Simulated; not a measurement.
# LiAlH4: from the listed structure to its properties, part 3 of 4

This session takes LiAlH4 and sets out to find the equilibrium cell and see whether it has a gap, which orbitals make up the states near it and how charge is shared.

DFT PBE+D3(BJ), scalar-relativistic, plane waves, PAW. The steps go on from the part before.

## Step 4: Relaxation repeated from the new cell

The input, input.yaml:

```yaml
crystal:
  lattice:
    - [4.6692846175, 0.0, -0.029200898]
    - [0.0, 6.8914919787, 0.0]
    - [-2.9398190323, 0.0, 7.2867924009]
  atoms:
    - { symbol: Li, position: [0.4999897823, 0.4892853085, 0.805012365] }
    - { symbol: Li, position: [0.5000102177, 0.9892853085, 0.694987635] }
    - { symbol: Li, position: [0.5000102177, 0.5107146915, 0.194987635] }
    - { symbol: Li, position: [0.4999897823, 0.0107146915, 0.305012365] }
    - { symbol: Al, position: [0.0983574682, 0.1964808789, 0.9195241214] }
    - { symbol: Al, position: [0.9016425318, 0.6964808789, 0.5804758786] }
    - { symbol: Al, position: [0.9016425318, 0.8035191211, 0.0804758786] }
    - { symbol: Al, position: [0.0983574682, 0.3035191211, 0.4195241214] }
    - { symbol: H, position: [0.7321760226, 0.2352666128, 0.7978234448] }
    - { symbol: H, position: [0.2678239774, 0.7352666128, 0.7021765552] }
    - { symbol: H, position: [0.2678239774, 0.7647333872, 0.2021765552] }
    - { symbol: H, position: [0.7321760226, 0.2647333872, 0.2978234448] }
    - { symbol: H, position: [0.2667318382, 0.4121625515, 0.9582901211] }
    - { symbol: H, position: [0.7332681618, 0.9121625515, 0.5417098789] }
    - { symbol: H, position: [0.7332681618, 0.5878374485, 0.0417098789] }
    - { symbol: H, position: [0.2667318382, 0.0878374485, 0.4582901211] }
    - { symbol: H, position: [0.1421538448, 0.1176232907, 0.1244996346] }
    - { symbol: H, position: [0.8578461552, 0.6176232907, 0.3755003654] }
    - { symbol: H, position: [0.8578461552, 0.8823767093, 0.8755003654] }
    - { symbol: H, position: [0.1421538448, 0.3823767093, 0.6244996346] }
    - { symbol: H, position: [0.2774736227, 0.0614645632, 0.8280265792] }
    - { symbol: H, position: [0.7225263773, 0.5614645632, 0.6719734208] }
    - { symbol: H, position: [0.7225263773, 0.9385354368, 0.1719734208] }
    - { symbol: H, position: [0.2774736227, 0.4385354368, 0.3280265792] }
basis:
  ecutwfc: 420
kpoints:
  mp_grid: { grid: [6, 4, 4] }
hamiltonian:
  xc: pbe
  dispersion: d3bj
scf:
  occupations: { method: gaussian, width: 0.02 }
output:
  forces: true
  stress: true
  eigenvalues: true
relax:
  adjacent_minimum: "off"
  f_tol: 0.005
  max_steps: 80
  cell: { stress_tol: 0.05 }
```

Command:

```sh
dft run input.yaml --threads 4 --pin off --max-ram 10240MiB --backend cpu --events-out ev --progress --plain --runs-dir out
```

The log of the run:

```text
Warning: RAYON_NUM_THREADS=4 ignored (pool sized by the plan → 4); use --threads N
Engine: dft, x86_64-unknown-linux-gnu
Pseudopotentials: kind: paw
Pseudopotential: Li, paw, valence charge 3, recommended cutoff 420 eV (normal), Li.paw
Pseudopotential: Al, paw, valence charge 3, recommended cutoff 420 eV (normal), Al.paw
Pseudopotential: H, paw, valence charge 1, recommended cutoff 420 eV (normal), H.paw
Functional definition: PBE
  parameter kappa = 0.804
  parameter beta = 0.06672455060314922
  exchange = pbe_x(kappa = kappa, mu = beta*pi^2/3)
  correlation = pbe_c(beta = beta)
Crystal: 24 atoms, lattice volume = 233.885 Å³
Basis set: ecut = 420 eV, 4541 PW (Γ), exchange–correlation on 64×96×108 points (8 copies of the dense FFT grid, shifted against one another)
Bands: 44, of which v1, the nominal top of the filled ones, is band 20 counted from 1 (19 counted from 0)
Symmetry: 4 space group operations
Space group: P21/c (ITA 14), of the structure as read, at distance tolerance 6.2e-5 Å
k-points: 42 of 96
Non-local potential: Li, projectors of the file, l = 0: 3, l = 1: 2, l = 2: 1
Non-local potential: Al, projectors of the file, l = 0: 2, l = 1: 2, l = 2: 1
Non-local potential: H, projectors of the file, l = 0: 2, l = 1: 1
PAW form: soft (Blöchl's): semilocal exchange-correlation on the pseudo side does not see the compensation charge
PAW one-centre angular grid: Li, 110 points (default); XC on 64 Gauss nodes
PAW one-centre angular grid: Al, 110 points (default); XC on 64 Gauss nodes
PAW one-centre angular grid: H, 110 points (default); XC on 64 Gauss nodes
Initial density: superposition of atomic densities (neutral atoms: chi_scale 0, normalization atom), corrected by the library's trained network
Initial wavefunctions: pseudopotential atomic-orbital guess
Functional: x = pbe(κ = 0.804, μ = 0.2195149727645171), c = pbe(β = 0.06672455060314922)
SCF iter   1: F=—  HF=-3228.523290 eV  |F-HF|=—  |Δ(HF+E_count)|=         —  Δρ=1.29e-3  dr2=4.87e-3  ethr=1.77e-3  ⟨swp⟩=6.1  Hψ=9418  notcnv=0  defer=370
preconditioner: auto → Resta (q_TF=auto, 2.033 Å⁻¹)  ε∞=2.7  [insulator: Δε(μ)=4.196 eV  Ē_g=10.462 eV  σ=0.020 eV  W_gap=1.00  n_scr=40 (ndim 8)  ℏωp=13.7 eV  f_vac=0.000  D(μ)=0.00/eV (n_scr^D=0)  ε∞_Penn≈2.7]
SCF iter   2: F=—  HF=-3228.524749 eV  |F-HF|=—  |Δ(HF+E_count)|=   1.46e-3  Δρ=6.91e-4  dr2=1.39e-3  ethr=1.22e-5  ⟨swp⟩=2.4  Hψ=2775  notcnv=0  defer=684
SCF iter   3: F=—  HF=-3228.525772 eV  |F-HF|=—  |Δ(HF+E_count)|=   1.02e-3  Δρ=1.22e-4  dr2=4.48e-5  ethr=3.47e-6  ⟨swp⟩=2.0  Hψ=2046  notcnv=0  defer=684
SCF iter   4: F=—  HF=-3228.525797 eV  |F-HF|=—  |Δ(HF+E_count)|=   2.49e-5  Δρ=4.20e-5  dr2=4.97e-6  ethr=1.12e-7  ⟨swp⟩=2.0  Hψ=1779  notcnv=0  defer=684
SCF iter   5: F=—  HF=-3228.525808 eV  |F-HF|=—  |Δ(HF+E_count)|=   1.09e-5  Δρ=6.64e-6  dr2=1.64e-7  ethr=1.24e-8  ⟨swp⟩=2.0  Hψ=1777  notcnv=0  defer=684
SCF iter   6: F=-3228.525808 eV  HF=-3228.525808 eV  |F-HF|=1.32e-8  |Δ(HF+E_count)|=   3.54e-7  Δρ=1.67e-6  dr2=1.03e-8  ethr=2.50e-10  ⟨swp⟩=12.3  Hψ=10972  notcnv=0
SCF 1 converged in 6 iterations: F = -3228.525808 eV  dr2 = 1.03e-8
relax step   1: F+E_penalty+E_count = -3228.52580792 eV  Δ(F+E_penalty+E_count) = +0.000e0 eV  max|allowed force component| = 8.882e-4 eV/Å  Δτ_max = 0.0000 Å  P = +0.003 GPa  Ω = 233.885 Å³  (6 SCF iters, dr2 threshold 1.00e-7 eV, accepted)
Initial density: handed on by an earlier stage of this run
Initial wavefunctions: pseudopotential atomic-orbital guess (no wavefunctions were taken with the density)
iter 1 solved again at ethr=9.28e-8 eV; its pass at ethr=3.10e-3 eV (dr2=3.71e-5 eV) is discarded
SCF iter   1: F=—  HF=-3228.525832 eV  |F-HF|=—  |Δ(HF+E_count)|=         —  Δρ=3.24e-6  dr2=2.16e-8  ethr=9.28e-8  ⟨swp⟩=5.9  Hψ=15106  notcnv=0  defer=1
preconditioner: auto → Resta (q_TF=auto, 2.033 Å⁻¹)  ε∞=2.7  [insulator: Δε(μ)=4.185 eV  Ē_g=10.456 eV  σ=0.020 eV  W_gap=1.00  n_scr=40 (ndim 8)  ℏωp=13.7 eV  f_vac=0.000  D(μ)=0.00/eV (n_scr^D=0)  ε∞_Penn≈2.7]
SCF iter   2: F=—  HF=-3228.525808 eV  |F-HF|=—  |Δ(HF+E_count)|=   2.37e-5  Δρ=1.54e-6  dr2=6.64e-9  ethr=5.39e-11  ⟨swp⟩=3.4  Hψ=3345  notcnv=0
SCF iter   3: F=—  HF=-3228.525808 eV  |F-HF|=—  |Δ(HF+E_count)|=   4.28e-9  Δρ=9.58e-7  dr2=2.68e-9  ethr=1.66e-11  ⟨swp⟩=1.1  Hψ=1843  notcnv=0
SCF iter   4: F=-3228.525808 eV  HF=-3228.525808 eV  |F-HF|=6.00e-11  |Δ(HF+E_count)|=   4.13e-9  Δρ=1.82e-7  dr2=7.11e-11  ethr=1.00e-12  ⟨swp⟩=4.7  Hψ=6965  notcnv=0
SCF 2 converged in 4 iterations: F = -3228.525808 eV  dr2 = 7.11e-11
relax step   2: F+E_penalty+E_count = -3228.52580792 eV  Δ(F+E_penalty+E_count) = -3.276e-9 eV  max|allowed force component| = 8.912e-4 eV/Å  Δτ_max = 0.0000 Å  P = +0.003 GPa  Ω = 233.885 Å³  stress off target by 1.63e-2 GPa  SCF on the basis re-selected at this cell (its energy is not comparable with the rows above)  (4 SCF iters)
basis re-selected at this cell: Δ(F+E_penalty+E_count) = -3.276e-9 eV, ΔP = -0.000 GPa vs the last step (what re-selecting the basis moved, of the pressure what is left beyond the Pulay correction that the steps carried, after the strain that the cell walked since its last selection, with what the two solves' SCF thresholds leave and, on support functions, any second-order correction that the steps lacked; it is no measure of the basis error at this ecutwfc). This SCF's stress stands 1.63e-2 GPa from its target on what of the cell is left free (relax.cell.stress_tol is 5.00e-2 GPa) and its largest allowed force component is 8.91e-4 eV/Å (relax.f_tol is 5.00e-3 eV/Å): within both
SCF converged after 4 iterations
Free energy (F): -3228.525808 eV
Harris-Foulkes:  -3228.525808 eV  (|F-HF|=6.00e-11)
Internal energy: -3228.525808 eV  (E = F + TS)
E sigma→0 (E₀):  -3228.525808 eV
Fermi energy:    2.154827 eV
--- Per-component energies (eV) ---
  E_band       = -439.024571
  E_kinetic    = 402.347566
  E_local      = -804.522172  (includes V_loc(G=0)·N_el)
  E_nonlocal   = -66.179724
  E_hartree    = 232.601885
  E_xc         = -347.479390
  E_vxc        = -358.694102  (∫ρ·V_xc dr)
  E_paw        = -1963.082779  (= ΣΔE_a)
  E_vpaw       = -77.159559  (= ΣTr[D̂ρ^β])
  E_aug_tail   = -0.020314  (compensation charges beyond the density's cutoff)
  E_ewald      = -679.655616
  E_disp       = -2.535263  (pairwise vdW)
  E_smearing   = -0.000000  (= −TS)
  E_closure    = -0.000000  (closes the sum)
  Σ components = -3228.525808   (vs F -3228.525808, Δ=0.00e0)
--- Forces (eV/Å), atoms counted from 1 ---
  atom   1  Li     0.00060708     0.00024846     0.00004198
  atom   2  Li    -0.00060708     0.00024846    -0.00004198
  atom   3  Li    -0.00060708    -0.00024846    -0.00004198
  atom   4  Li     0.00060708    -0.00024846     0.00004198
  atom   5  Al    -0.00067631     0.00067774    -0.00086390
  atom   6  Al     0.00067631     0.00067774     0.00086390
  atom   7  Al     0.00067631    -0.00067774     0.00086390
  atom   8  Al    -0.00067631    -0.00067774    -0.00086390
  atom   9  H      0.00040502    -0.00031883     0.00017200
  atom  10  H     -0.00040502    -0.00031883    -0.00017200
  atom  11  H     -0.00040502     0.00031883    -0.00017200
  atom  12  H      0.00040502     0.00031883     0.00017200
  atom  13  H     -0.00047368     0.00002883    -0.00044367
  atom  14  H      0.00047368     0.00002883     0.00044367
  atom  15  H      0.00047368    -0.00002883     0.00044367
  atom  16  H     -0.00047368    -0.00002883    -0.00044367
  atom  17  H     -0.00089123    -0.00014669     0.00084252
  atom  18  H      0.00089123    -0.00014669    -0.00084252
  atom  19  H      0.00089123     0.00014669    -0.00084252
  atom  20  H     -0.00089123     0.00014669     0.00084252
  atom  21  H      0.00069124    -0.00028203    -0.00087427
  atom  22  H     -0.00069124    -0.00028203     0.00087427
  atom  23  H     -0.00069124     0.00028203     0.00087427
  atom  24  H      0.00069124     0.00028203    -0.00087427
  max |Σ_I F_I| component: 8.67e-19 eV/Å
--- Stress (GPa, compression-positive) ---
        0.003829       0.000000      -0.003854
        0.000000      -0.011008      -0.000000
       -0.003887      -0.000000       0.015102
  P = ⅓ Tr σ = 0.0026 GPa (0.026 kbar)
--- Band table (eV; the first three rows and the last of 42) ---
  k-point 0: bands = ["-44.1289", "-44.1277", "-44.1254", "-44.1243", "-7.0128", "-5.4196", "-4.9245", "-4.6507", "-3.6091", "-2.6033", "-2.5468", "-2.4206", "-2.0412", "-1.9780", "-1.6954", "-0.9812", "-0.7691", "-0.5698", "-0.4469", "0.0625", "4.5882", "4.8809", "5.4189", "5.4806", "5.7402", "6.0457", "6.1670", "6.3743", "6.4083", "6.5704", "7.2662", "7.3554", "7.5672", "7.8906", "8.0477", "8.3058", "8.4204", "9.2130", "9.4254", "9.4704", "9.8794", "10.0555", "10.6389", "10.6653"]
  k-point 1: bands = ["-44.1287", "-44.1279", "-44.1252", "-44.1244", "-6.8813", "-5.9056", "-4.8034", "-4.3226", "-3.6238", "-2.9086", "-2.7920", "-2.0139", "-1.9665", "-1.7000", "-1.6934", "-0.8963", "-0.8581", "-0.5791", "-0.4446", "-0.1562", "4.6588", "4.9379", "5.0764", "5.3798", "5.5286", "5.6978", "6.1110", "6.3585", "6.5372", "6.7444", "6.9102", "7.3759", "7.6097", "7.8817", "8.0957", "8.2383", "8.6128", "8.8669", "9.2875", "10.0358", "10.1457", "10.6244", "10.6719", "10.9692"]
  k-point 2: bands = ["-44.1284", "-44.1284", "-44.1248", "-44.1248", "-6.4966", "-6.4966", "-4.4842", "-4.4842", "-3.3897", "-3.3897", "-2.2630", "-2.2630", "-1.8824", "-1.8824", "-1.1207", "-1.1207", "-0.6837", "-0.6837", "-0.4161", "-0.4161", "4.6727", "4.6727", "5.1323", "5.1323", "5.6529", "5.6529", "6.1352", "6.1352", "6.7215", "6.7215", "6.9406", "6.9406", "7.2131", "7.2131", "8.3931", "8.3931", "9.3113", "9.3113", "9.9135", "9.9135", "10.2605", "10.2605", "10.9734", "10.9734"]
  k-point 41: bands = ["-44.1282", "-44.1282", "-44.1249", "-44.1249", "-5.6411", "-5.6411", "-4.8904", "-4.8904", "-2.9839", "-2.9839", "-2.9303", "-2.9303", "-2.3680", "-2.3680", "-1.9269", "-1.9269", "-0.6806", "-0.6806", "-0.6099", "-0.6099", "4.9222", "4.9222", "5.0285", "5.0285", "5.7191", "5.7191", "5.7240", "5.7240", "6.5853", "6.5853", "7.1577", "7.1577", "9.0655", "9.0655", "9.4282", "9.4282", "9.8506", "9.8506", "10.2794", "10.2794", "10.8668", "10.8668", "11.0932", "11.0932"]
--- Relaxed structure (1 steps of the walk, 1 accepted, 1 SCFs on fresh bases) ---
  F+E_penalty+E_count = -3228.52580792 eV   max|allowed force component| = 8.912e-4 eV/Å   (the final SCF, on the basis selected at the relaxed cell)
  cell:  # Å, volume = 233.8853 Å³
    - [4.6692846175, 0.0, -0.029200898]
    - [0.0, 6.8914919787, 0.0]
    - [-2.9398190323, 0.0, 7.2867924009]
  atoms:
    - { symbol: Li, position: [0.49998978229999996, 0.48928530850000007, 0.8050123649999998] }
    - { symbol: Li, position: [0.5000102176999999, 0.9892853085000001, 0.6949876349999998] }
    - { symbol: Li, position: [0.5000102176999999, 0.5107146915000002, 0.19498763499999994] }
    - { symbol: Li, position: [0.49998978229999996, 0.0107146915, 0.3050123649999999] }
    - { symbol: Al, position: [0.09835746819999996, 0.19648087890000002, 0.9195241213999996] }
    - { symbol: Al, position: [0.9016425318000001, 0.6964808789000001, 0.5804758785999998] }
    - { symbol: Al, position: [0.9016425318, 0.8035191211000001, 0.08047587859999998] }
    - { symbol: Al, position: [0.09835746820000002, 0.3035191211, 0.4195241213999999] }
    - { symbol: H, position: [0.7321760226, 0.23526661280000002, 0.7978234447999999] }
    - { symbol: H, position: [0.26782397739999997, 0.7352666128000002, 0.7021765551999997] }
    - { symbol: H, position: [0.26782397739999997, 0.7647333872000001, 0.20217655519999994] }
    - { symbol: H, position: [0.7321760225999999, 0.2647333872, 0.2978234447999999] }
    - { symbol: H, position: [0.26673183819999996, 0.4121625515, 0.9582901210999998] }
    - { symbol: H, position: [0.7332681617999999, 0.9121625515000001, 0.5417098788999999] }
    - { symbol: H, position: [0.7332681617999999, 0.5878374485000001, 0.04170987889999999] }
    - { symbol: H, position: [0.26673183819999996, 0.0878374485, 0.45829012109999984] }
    - { symbol: H, position: [0.14215384479999998, 0.1176232907, 0.12449963459999998] }
    - { symbol: H, position: [0.8578461551999998, 0.6176232907, 0.3755003653999998] }
    - { symbol: H, position: [0.8578461551999998, 0.8823767093000001, 0.8755003653999998] }
    - { symbol: H, position: [0.14215384480000004, 0.3823767093, 0.6244996345999998] }
    - { symbol: H, position: [0.2774736227, 0.06146456320000001, 0.8280265791999998] }
    - { symbol: H, position: [0.7225263772999999, 0.5614645632, 0.6719734207999998] }
    - { symbol: H, position: [0.7225263772999999, 0.9385354368000001, 0.17197342079999994] }
    - { symbol: H, position: [0.2774736226999999, 0.43853543680000007, 0.32802657919999995] }
```

Run time: 5.8 s. Hardware: 4 threads of AMD EPYC 9R45 (Zen 5), shared host; peak memory 0.85 GiB.

Step by step:

| step | E - E(step 1) (eV/cell) | largest force component (eV/Å) | pressure (GPa) | volume (Å³) |
| --- | --- | --- | --- | --- |
| 1 | 0.0000 | 0.0009 | 0.00 | 233.89 |
| 2 | 0.0000 | 0.0009 | 0.00 | 233.89 |

Step 1 is the start. Step 2 repeats the geometry before it on a plane-wave basis chosen anew for that cell, so its energy need not be comparable with the rows above.

|  | before | after | change |
| --- | --- | --- | --- |
| a (Å) | 4.669 | 4.669 | 0.0 % |
| b (Å) | 6.891 | 6.891 | 0.0 % |
| c (Å) | 7.857 | 7.857 | 0.0 % |
| volume (Å³/atom) | 9.75 | 9.75 | 0.0 % |
| shortest distance (Å) | 1.593 | 1.593 | 0.0 % |
| space group (0.01 Å) | P2_1/c | P2_1/c | same |

The run keeps the 4 symmetry operations of the start, so it could not have lowered the symmetry.

## Step 5: Changing settings: n_extra_bands 8, accuracy low, ecutwfc left out

Edit input.yaml of step 4 so:

```diff
@@ -30,4 +30,2 @@
     - { symbol: H, position: [0.2774736227, 0.4385354368, 0.3280265792] }
-basis:
-  ecutwfc: 420
 kpoints:
@@ -39,10 +37,7 @@
   occupations: { method: gaussian, width: 0.02 }
+  n_extra_bands: 8
 output:
   forces: true
+  eigenvalues: true
   stress: true
-  eigenvalues: true
-relax:
-  adjacent_minimum: "off"
-  f_tol: 0.005
-  max_steps: 80
-  cell: { stress_tol: 0.05 }
+accuracy: low
```

Command:

```sh
dft run input.yaml --threads 4 --pin off --max-ram 10240MiB --backend cpu --events-out ev --progress --plain --runs-dir out
```

The log of the run, shortened:

```text
Warning: RAYON_NUM_THREADS=4 ignored (pool sized by the plan → 4); use --threads N
scf.n_extra_bands = 8 over 20 filled bands (N_el = 40.0): the run solves 28 bands
[...]
[... 4 set-up lines as earlier in the session ...]
[...]
  atom   5  Al    -0.00067661     0.00067928    -0.00087440
  atom   6  Al     0.00067661     0.00067928     0.00087440
  atom   7  Al     0.00067661    -0.00067928     0.00087440
  atom   8  Al    -0.00067661    -0.00067928    -0.00087440
[...]
--- Stress (GPa, compression-positive) ---
        0.003898       0.000000      -0.003847
        0.000000      -0.010966      -0.000000
       -0.003879      -0.000000       0.015161
  P = ⅓ Tr σ = 0.0027 GPa (0.027 kbar)
--- Band table (eV; the first three rows and the last of 42) ---
[... band rows left out ...]
[...]
```

Wall time 2.2 s (4 threads of AMD EPYC 9R45 (Zen 5), shared host); peak memory 0.71 GiB.

```
    run     ending  energy change  pressure (GPa)  gap (eV)  force (eV/Å)  cycles   time
 step 4  converged              0             0.0      4.18          0.00       -  5.8 s
variant  converged   0.0 meV/atom             0.0      4.18          0.00       6  2.2 s
```

The changed input (band count and accuracy level) leaves the energy the same to the digits printed.

[end of part 3 of 4]
